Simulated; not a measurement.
**Calculated Zr-91 NMR of the central transition for Zr₃N₄**

Cell: a Materials Project structure (computed, not necessarily an observed phase).

```cif
data_structure
_symmetry_space_group_name_H-M 'P 1'
_symmetry_Int_Tables_number 1
_cell_length_a 5.8675
_cell_length_b 5.8675
_cell_length_c 5.8675
_cell_angle_alpha 109.471
_cell_angle_beta 109.471
_cell_angle_gamma 109.471
_cell_volume 155.50
loop_
_atom_site_label
_atom_site_type_symbol
_atom_site_fract_x
_atom_site_fract_y
_atom_site_fract_z
_atom_site_occupancy
Zr1 Zr 0.87500 0.12500 0.75000 1
Zr2 Zr 0.37500 0.25000 0.62500 1
Zr3 Zr 0.12500 0.75000 0.87500 1
Zr4 Zr 0.75000 0.87500 0.12500 1
Zr5 Zr 0.25000 0.62500 0.37500 1
Zr6 Zr 0.62500 0.37500 0.25000 1
N7 N 0.63033 0.63033 0.63033 1
N8 N 0.50000 0.00000 0.36967 1
N9 N 0.00000 0.36967 0.50000 1
N10 N 0.36967 0.50000 0.00000 1
N11 N 0.00000 0.86967 0.50000 1
N12 N 0.86967 0.50000 0.00000 1
N13 N 0.13033 0.13033 0.13033 1
N14 N 0.50000 0.00000 0.86967 1
```

Sites (sets of like atoms) are named by element and the number of their first atom in this list.

Computed with an electronic-structure code: DFT, PBE, plane waves and PAW (field gradients read without the response of the frozen cores, which leaves them typically 4 to 6 % off), scalar-relativistic, 420 eV cutoff, Γ-centred 6×6×6 k-points, Fermi–Dirac smearing 0.02 eV.

Zr-91 has I = 5/2 and Q = -176.0 mb (Pyykkö 2018); at 18.8 T its Larmor frequency is ν₀ = 74.7 MHz. Only the quadrupole interaction is simulated: positions count from each site's isotropic chemical shift, and shift anisotropy, dipolar and J coupling are left out.

Simulated pattern of one Zr site (static powder, Gaussian broadening 40 kHz):

| offset (kHz) | height |
| --- | --- |
| -789.9 | 1 |
| -735.0 | 85 |
| -680.1 | 100 |
| -625.3 | 63 |
| -570.4 | 51 |
| -515.5 | 44 |
| -460.7 | 40 |
| -405.8 | 38 |
| -351.0 | 36 |
| -296.1 | 35 |
| -241.2 | 33 |
| -186.4 | 33 |
| -131.5 | 33 |
| -76.6 | 32 |
| -21.8 | 32 |
| 33.1 | 26 |
| 88.0 | 27 |
| 142.8 | 29 |
| 197.7 | 31 |
| 252.6 | 36 |
| 307.4 | 44 |
| 362.3 | 71 |
| 417.2 | 60 |
| 472.0 | 1 |

(1) Which |C_Q| and η does the pattern imply?

Results:

(1) The pattern spans 1135 kHz before broadening and its centre of gravity is at -218 kHz, which fixes P_Q; the places of the horns and steps fix η. That gives P_Q = 52.1 MHz, |C_Q| = 52.1 MHz and η = 0.00. The sign of C_Q can't be read from the pattern.

An axis of threefold or higher order runs through Zr, so V_zz lies along it and η is zero.

Without spin–orbit coupling (the program notes it for Zr) the gradients can shift by some per cent, and by up to a factor of two, as the program warns.

Cost: the run behind this (14 atoms in its input) took 5.4 s on one thread of AMD EPYC 9R45 (Zen 5), with a peak memory of 0.51 GiB. Launch command: `dft run input.yaml --threads 1 --pin off --max-ram 3072MiB --backend cpu --events-out ev --progress --plain --runs-dir out`. The host was shared, and the program was a development build.
